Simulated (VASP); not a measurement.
# CsBr (P1) in VASP: single point with PBE

Aim: the single point of CsBr with PBE.

All numbers are computed with VASP 6.6.1; they aren't measurements. Logs are shortened: lines on timing, memory, paths and dates and some standing lists are left out, and cuts for length are marked.

**1. The cell of the first run**

The typed cell holds 16 atoms: a = 8.639 Å, b = 8.639 Å, c = 8.639 Å, α = 90.00°, β = 90.00°, γ = 90.00°.

**2. Single point, PBE**

Input file INCAR:

```
SYSTEM = CsBr
  PREC = Accurate
  ENCUT = 400
  EDIFF = 1E-6
  ISMEAR = -1
  SIGMA = 0.039
  LREAL = .FALSE.
  LASPH = .TRUE.
  NELM = 120
  ALGO = Normal
  ISIF = 2
  LWAVE = .FALSE.
  LCHARG = .TRUE.
  GGA = PE
  LELF = .TRUE.
  LVHAR = .TRUE.
  NBANDS = 78
  GGA_COMPAT = .FALSE.
```

Input file KPOINTS:

```
regular mesh
0
G
  2 2 2
  0 0 0
```

Input file POSCAR:

```
CsBr
1.0
    8.6392009876      0.0000000000      0.0000000000
    0.0000000000      8.6392009876      0.0000000000
    0.0000000000      0.0000000000      8.6392009876
Cs Br
8 8
Direct
    0.0019905776     -0.0064908780     -0.0049712931
    0.0021819147      0.0064362434      0.4918657415
   -0.0016937909      0.5035942567     -0.0026840445
    0.0123112080      0.4966385209      0.4973830342
    0.4949119723      0.0014694646      0.0005006250
    0.5036510907     -0.0040081253      0.5100315418
    0.5055630731      0.5013204353     -0.0025745436
    0.4972856872      0.4976784319      0.4994336868
    0.2444105656      0.2481974899      0.2541472300
    0.2424541347      0.2565622681      0.7583384169
    0.2537425629      0.7520364452      0.2381646176
    0.2633079151      0.7462824408      0.7511255971
    0.7475800145      0.2554902940      0.2477054305
    0.7413405486      0.2388063437      0.7398024434
    0.7507357462      0.7491996088      0.2529994386
    0.7525803612      0.7667420876      0.7489987800
```

Potentials or basis: VASP PAW PBE potentials, release 64 (Cs_sv, Br).

Started as:

```
$ cat potpaw_PBE.64/Cs_sv/POTCAR potpaw_PBE.64/Br/POTCAR > POTCAR
$ mpirun -np 1 vasp_std > vasp.out
```

OUTCAR:

```text
SYSTEM = CsBr
   PREC = Accurate
   ENCUT = 400
   EDIFF = 1E-6
   ISMEAR = -1
   LREAL = .FALSE.
   LASPH = .TRUE.
   NELM = 120
   ISIF = 2
   GGA = PE

 ion  position               nearest neighbor table
   1  0.002  0.994  0.995-
   2  0.002  0.006  0.492-
   3  0.998  0.504  0.997-
   4  0.012  0.497  0.497-
   5  0.495  0.001  0.001-
   6  0.504  0.996  0.510-
[... 8 lines left out ...]
  15  0.751  0.749  0.253-
  16  0.753  0.767  0.749-

  LATTYP: Found a simple cubic cell.
 ALAT       =     8.6392009876

  Lattice vectors:

 A1 = (   8.6392009876,   0.0000000000,   0.0000000000)
 A2 = (   0.0000000000,   8.6392009876,   0.0000000000)
 A3 = (   0.0000000000,   0.0000000000,   8.6392009876)

Analysis of symmetry for initial positions (statically):
=====================================================================
 Subroutine PRICEL returns:
 Original cell was already a primitive cell.

 Routine SETGRP: Setting up the symmetry group for a
 simple cubic supercell.

 Subroutine GETGRP returns: Found  1 space group operations
 (whereof  1 operations were pure point group operations)
 out of a pool of 48 trial point group operations.

The static configuration has the point symmetry C_1 .

Analysis of symmetry for dynamics (positions and initial velocities):
=====================================================================
 Subroutine PRICEL returns:
 Original cell was already a primitive cell.

 Routine SETGRP: Setting up the symmetry group for a
 simple cubic supercell.

 Subroutine GETGRP returns: Found  1 space group operations
 (whereof  1 operations were pure point group operations)
 out of a pool of 48 trial point group operations.

The dynamic configuration has the point symmetry C_1 .

 Subroutine INISYM returns: Found  1 space group operations
 (whereof  1 operations are pure point group operations),
 and found     1 'primitive' translations

----------------------------------------------------------------------------------------

                                     Primitive cell

  volume of cell :     644.7936

  direct lattice vectors                    reciprocal lattice vectors
     8.639200988  0.000000000  0.000000000     0.115751445  0.000000000  0.000000000
     0.000000000  8.639200988  0.000000000     0.000000000  0.115751445  0.000000000
     0.000000000  0.000000000  8.639200988     0.000000000  0.000000000  0.115751445

  length of vectors
     8.639200988  8.639200988  8.639200988     0.115751445  0.115751445  0.115751445

  position of ions in fractional coordinates (direct lattice)
     0.001990578  0.993509122  0.995028707
     0.002181915  0.006436243  0.491865741
     0.998306209  0.503594257  0.997315955
     0.012311208  0.496638521  0.497383034
     0.494911972  0.001469465  0.000500625
     0.503651091  0.995991875  0.510031542
[... 8 lines left out ...]
     0.750735746  0.749199609  0.252999439
     0.752580361  0.766742088  0.748998780

  ion indices of the primitive-cell ions
   primitive index   ion index
                 1           1
                 2           2
                 3           3
                 4           4
                 5           5
                 6           6
[... 8 lines left out ...]
                15          15
                16          16

----------------------------------------------------------------------------------------

 KPOINTS: regular mesh

Automatic generation of k-mesh.
 Grid dimensions read from file:
 generate k-points for:    2    2    2

 Generating k-lattice:

  Cartesian coordinates                     Fractional coordinates (reciprocal lattice)
     0.057875723  0.000000000  0.000000000     0.500000000  0.000000000  0.000000000
     0.000000000  0.057875723  0.000000000     0.000000000  0.500000000  0.000000000
     0.000000000  0.000000000  0.057875723     0.000000000  0.000000000  0.500000000

  Length of vectors
     0.057875723  0.057875723  0.057875723

  Shift w.r.t. Gamma in fractional coordinates (k-lattice)
     0.000000000  0.000000000  0.000000000

 Subroutine IBZKPT returns following result:
 ===========================================

 Found      8 irreducible k-points:

 Following reciprocal coordinates:
            Coordinates               Weight
  0.000000  0.000000  0.000000      1.000000
  0.500000  0.000000  0.000000      1.000000
  0.000000  0.500000  0.000000      1.000000
  0.000000  0.000000  0.500000      1.000000
  0.500000  0.500000  0.000000      1.000000
  0.000000  0.500000  0.500000      1.000000
  0.500000  0.000000  0.500000      1.000000
  0.500000  0.500000  0.500000      1.000000
   k-points           NKPTS =      8   k-points in BZ     NKDIM =      8   number of bands    NBANDS=     78
   number of dos      NEDOS =    301   number of ions     NIONS =     16
   total plane-waves  NPLWV = 175616
   dimension x,y,z NGX =    56 NGY =   56 NGZ =   56
   dimension x,y,z NGXF=   112 NGYF=  112 NGZF=  112
   ions per type =               8   8
   NGX,Y,Z   is equivalent  to a cutoff of  10.78, 10.78, 10.78 a.u.
   NGXF,Y,Z  is equivalent  to a cutoff of  21.55, 21.55, 21.55 a.u.
 SYSTEM =  CsBr
   PREC   = accura    normal or accurate (medium, high low for compatibility)
   ISTART =      0    job   : 0-new  1-cont  2-samecut
   ICHARG =      2    charge: 1-file 2-atom 10-const
   ISPIN  =      1    spin polarized calculation?
   LNONCOLLINEAR =      F non collinear calculations
   LSORBIT =      F    spin-orbit coupling
   LASPH  =      T    aspherical Exc in radial PAW
   ENCUT  =  400.0 eV  29.40 Ry    5.42 a.u.  14.09 14.09 14.09*2*pi/ulx,y,z
   NELM   =    120;   NELMIN=  2; NELMDL= -5     # of ELM steps
   EDIFF  = 0.1E-05   stopping-criterion for ELM
   LREAL  =      F    real-space projection
   EDIFFG = 0.1E-04   stopping-criterion for IOM
   NSW    =      0    number of steps for IOM
   IBRION =     -1    ionic relax: 0-MD 1-quasi-New 2-CG
   NFREE  =      0    steps in history (QN), initial steepest desc. (CG)
   ISIF   =      2    stress and relaxation
   ISYM   =      2    0-nonsym 1-usesym 2-fastsym
   POTIM  = 0.5000    time-step for ionic-motion
   TEBEG  =    0.0;   TEEND  =   0.0 temperature during run
   PSTRESS=    0.0 pullay stress
   NELECT =     128.0000    total number of electrons
   NUPDOWN=      -1.0000    fix difference up-down
   EMIN   =  10.00;   EMAX   =-10.00  energy-range for DOS
   EFERMI =   0.00;   METHOD = LEGACY
   ISMEAR =    -1;   SIGMA  =   0.04  broadening in eV -4-tet -1-fermi 0-gaus
   EFERMI_NEDOS =   21; number of points for ismear=-14 and -15
   IALGO  =     38    algorithm
   IMIX   =      4    mixing-type and parameters
     AMIX     =   0.40;   BMIX     =  1.00
     AMIX_MAG =   1.60;   BMIX_MAG =  1.00
  volume/ion in A,a.u.               =      40.30       271.96
  Fermi-wavevector in a.u.,A,eV,Ry     =   0.955003  1.804693 12.408922  0.912030
  Thomas-Fermi vector in A             =   2.083801
   LORBIT       =      0    0 simple, 1 ext, 2 COOP (PROOUT), +10 PAW based schemes
   GGA     = PE    functional components
   LHFCALC =     F    Hartree Fock is set to
   AEXX    =    0.0000 exact exchange contribution
   IVDW    =     0    specifies the selected vdW correction
   LEPSILON=     F    determine dielectric tensor
   LRPA    =     F    only Hartree local field effects (RPA)
 non-spin polarized calculation
  energy-cutoff  :      400.00
  volume of cell :      644.79
 maximum number of plane-waves:     11753
   NGX = 29   NGY = 29   NGZ = 29

 number of electron     127.9999991 magnetization

 Free energy of the ion-electron system (eV)
  ---------------------------------------------------
  ext. energy  EPLUGINS =         0.00000000
  ---------------------------------------------------
  free energy    TOTEN  =       -48.02108684 eV

  energy without entropy =      -48.02108684  energy(sigma->0) =      -48.02108684

 E-fermi :   0.5350     XC(G=0):  -7.9672

 val. band max:       -0.3905064295   @ k =   0.0000   0.0000   0.0000
 cond. band min:       4.0120781253   @ k =   0.0000   0.0000   0.0000
 fundamental gap:      4.4025845548
 Fermi energy:         0.5350341702

 k-point     1 :       0.0000    0.0000    0.0000
  band No.  band energies     occupation
      1     -20.2453      2.00000
      2     -20.1954      2.00000
      3     -20.1818      2.00000
      4     -20.1684      2.00000
      5     -20.1359      2.00000
      6     -20.1239      2.00000
[... 68 lines left out ...]
     75       5.5055      0.00000
     76       5.5064      0.00000

 k-point     2 :       0.5000    0.0000    0.0000
  band No.  band energies     occupation
      1     -20.2348      2.00000
      2     -20.1950      2.00000
      3     -20.1843      2.00000
      4     -20.1603      2.00000
      5     -20.1447      2.00000
      6     -20.1165      2.00000
[... 68 lines left out ...]
     75       5.8219      0.00000
     76       5.8400      0.00000

 k-point     3 :       0.0000    0.5000    0.0000
  band No.  band energies     occupation
      1     -20.2372      2.00000
      2     -20.1896      2.00000
      3     -20.1766      2.00000
      4     -20.1749      2.00000
      5     -20.1310      2.00000
      6     -20.1295      2.00000
[... 68 lines left out ...]
     75       5.8326      0.00000
     76       5.8408      0.00000

 k-point     4 :       0.0000    0.0000    0.5000
  band No.  band energies     occupation
      1     -20.2301      2.00000
      2     -20.2108      2.00000
      3     -20.1682      2.00000
      4     -20.1526      2.00000
      5     -20.1496      2.00000
      6     -20.1399      2.00000
[... 68 lines left out ...]
     75       5.8331      0.00000
     76       5.8428      0.00000

 k-point     5 :       0.5000    0.5000    0.0000
  band No.  band energies     occupation
      1     -20.2273      2.00000
      2     -20.1887      2.00000
      3     -20.1784      2.00000
      4     -20.1665      2.00000
      5     -20.1384      2.00000
      6     -20.1242      2.00000
[... 68 lines left out ...]
     75       6.1121      0.00000
     76       6.1515      0.00000

 k-point     6 :       0.0000    0.5000    0.5000
  band No.  band energies     occupation
      1     -20.2232      2.00000
      2     -20.2029      2.00000
      3     -20.1636      2.00000
      4     -20.1587      2.00000
      5     -20.1486      2.00000
      6     -20.1422      2.00000
[... 68 lines left out ...]
     75       6.1150      0.00000
     76       6.1492      0.00000

 k-point     7 :       0.5000    0.0000    0.5000
  band No.  band energies     occupation
      1     -20.2210      2.00000
      2     -20.2012      2.00000
      3     -20.1778      2.00000
      4     -20.1597      2.00000
      5     -20.1453      2.00000
      6     -20.1308      2.00000
[... 68 lines left out ...]
     75       6.1240      0.00000
     76       6.1667      0.00000

 k-point     8 :       0.5000    0.5000    0.5000
  band No.  band energies     occupation
      1     -20.2145      2.00000
      2     -20.1940      2.00000
      3     -20.1717      2.00000
      4     -20.1524      2.00000
      5     -20.1519      2.00000
      6     -20.1385      2.00000
[... 68 lines left out ...]
     75       6.5205      0.00000
     76       6.5361      0.00000
 [bands above 76 left out]

------------------------ aborting loop because EDIFF is reached ----------------------------------------

  FORCE on cell =-STRESS in cart. coord.  units (eV):
  Direction    XX          YY          ZZ          XY          YZ          ZX
  --------------------------------------------------------------------------------------
  -------------------------------------------------------------------------------------
  Total        3.0843831      3.1519274      3.0952204      0.0407477      0.0133859      0.0356105
  in kB        7.6640471      7.8318805      7.6909754      0.1012496      0.0332612      0.0884847
  external PRESSURE =       7.7289677 kB  Pullay stress =       0.0000000 kB

 VOLUME and BASIS-vectors are now :
 -----------------------------------------------------------------------------
  energy-cutoff  :      400.00
  volume of cell :      644.79
      direct lattice vectors                 reciprocal lattice vectors
     8.639200988  0.000000000  0.000000000     0.115751445  0.000000000  0.000000000
     0.000000000  8.639200988  0.000000000     0.000000000  0.115751445  0.000000000
     0.000000000  0.000000000  8.639200988     0.000000000  0.000000000  0.115751445

 POSITION                                       TOTAL-FORCE (eV/Angst)
 -----------------------------------------------------------------------------------
      0.01720      8.58312      8.59625        -0.049012      0.091654      0.027211
      0.01885      0.05560      4.24933        -0.015005     -0.082707      0.036797
      8.62457      4.35065      8.61601        -0.017871     -0.038336      0.012985
      0.10636      4.29056      4.29699        -0.151863      0.097340      0.014282
      4.27564      0.01270      0.00432         0.071176      0.038515      0.061938
      4.35114      8.60457      4.40626        -0.074460      0.028043     -0.166042
[... 8 lines left out ...]
      6.48576      6.47249      2.18571         0.015983      0.015198     -0.013148
      6.50169      6.62404      6.47075         0.053774     -0.242849      0.010274
 -----------------------------------------------------------------------------------
    total drift:                               -0.000019     -0.000231     -0.000034

  FREE ENERGIE OF THE ION-ELECTRON SYSTEM (eV)
  ---------------------------------------------------
  free  energy   TOTEN  =       -48.0210868362 eV

  energy  without entropy=      -48.0210868361  energy(sigma->0) =      -48.02108684
```

Run time: 7 min. Hardware: 1 thread of Oxide Virtual Turin-like, shared host; peak memory 0.5 GiB.

What came out:

| Property | Result |
| --- | --- |
| Free energy | -48.0211 eV |
| Pressure | 0.8 GPa |
| Largest force | 0.250 eV/Å |
| Band gap on the k mesh | 4.40 eV |

Forces on the atoms (eV/Å):
```
Cs  -0.049  0.092  0.027
Cs  -0.015 -0.083  0.037
Cs  -0.018 -0.038  0.013
Cs  -0.152  0.097  0.014
Cs   0.071  0.039  0.062
Cs  -0.074  0.028 -0.166
Cs  -0.006 -0.015  0.019
Cs   0.086  0.006 -0.030
Br   0.081  0.037 -0.054
Br   0.048 -0.074 -0.058
Br  -0.034 -0.054  0.122
Br  -0.140  0.037 -0.061
Br   0.027 -0.050 -0.020
Br   0.104  0.205  0.097
Br   0.016  0.015 -0.013
Br   0.054 -0.243  0.010
```

Caveat: the atoms stand as in a frame of molecular dynamics; spin-orbit coupling is left out, which moves the levels of the heavy elements.
